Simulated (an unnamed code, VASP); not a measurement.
## Two plane-wave programs on HgS

```
Hg S
1.0
     0.00000    2.92585    2.92585
     2.92585    0.00000    2.92585
     2.92585    2.92585    0.00000
Hg S
1 1
Direct
  0.00000 0.00000 0.00000
  0.75000 0.75000 0.75000
```

Measurements of this composition are mostly on another form, of space group No. 152.

Alike in both runs: task elastic constants; functional LDA; k mesh 6 × 6 × 6; occupations fermi-dirac, width 0.05 eV; no spin polarisation.

|  | VASP | unnamed code |
| --- | --- | --- |
| version | VASP 6.6.1 | unnamed code |
| potentials or method | VASP PAW LDA potentials, release 64 (Hg, S) | unnamed-code PAW |
| plane-wave cutoff (eV) | 600 | 420 |
| valence electrons in the cell | 18 | 26 |

|  | VASP | unnamed code | unnamed code less VASP |
| --- | --- | --- | --- |
| elastic constant that differs most (GPa) | 62 | 55 | -6.4 |
| Voigt bulk modulus (GPa) | 67 | 61 | -6.0 |

The two sets of potentials don't hold the same shells in valence.

Caveats: elastic constants of metals need much finer meshes, so these are rough (unnamed code); the PAW data sets come from PBE, with cores solved anew for the run's functional, which leaves a small shift of forces and pressure (unnamed code). Spin-orbit coupling is left out, which matters for the levels of Hg.

Time and hardware:

|  | VASP | unnamed code |
| --- | --- | --- |
| wall time | not given | 23 s |
| run on | 1 core | 2 threads |
| processor | AMD EPYC 7R43 (Zen 3) | Intel Xeon at 2.5 GHz (Skylake/Cascade Lake) |
| launch command | `mpirun -np 1 vasp_std > vasp.out` | `dft run input.yaml --threads 2 --pin off --max-ram 5632MiB --backend cpu --events-out ev --progress --plain --runs-dir out` |

Each time is that of a single run on a host shared with other jobs, which can slow it. The unnamed code's time covers its whole relaxation, of 5 steps. The unnamed code was a development build.
